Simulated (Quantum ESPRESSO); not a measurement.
B2W, 3 atoms in the cell. Symmetry: P6/mmm, No. 191, hexagonal system. The conventional cell has a = 3.020 Å, b = 3.020 Å, c = 3.050 Å, α = 90.00°, β = 90.00°, γ = 120.00°. Around W (site symmetry 6/mmm) lie 12 B at 2.32 Å. Around B (site symmetry -6m2) lie 3 B at 1.74 Å. 

```yaml
Program: Quantum ESPRESSO 7.5
Task: phonons
Functional: PBE
Potentials_or_basis: SSSP 1.3 efficiency PBE
Cutoff: 748 eV
Density_cutoff: 5987 eV
k_mesh: 7 × 7 × 6
Occupations: cold, width 0.2 eV
Spin: no spin polarisation
Mixing_beta: 0.5
Most_SCF_iterations: 120
SCF_threshold: 6e-10 Ry
```

Potentials or basis: SSSP 1.3 efficiency PBE.

Command:

```sh
$ OMP_NUM_THREADS=1 pw.x -in pw.in > pw.out
$ OMP_NUM_THREADS=1 pw.x -in scf2.in > scf2.out
$ OMP_NUM_THREADS=1 ph.x -in ph.in > ph.out
$ OMP_NUM_THREADS=1 dynmat.x -in dynmat.in > dynmat.out
```

Hardware: 1 thread of Arm Neoverse V1, on a shared host.

Q: Estimate the wall time of this run.

A: Run time: 4.1 min on 1 thread of Arm Neoverse V1, on a shared host, peak memory 0.21 GiB. Counts: scf iterations 12, k pools 1, bands 16, k points 32, g dense 25257.
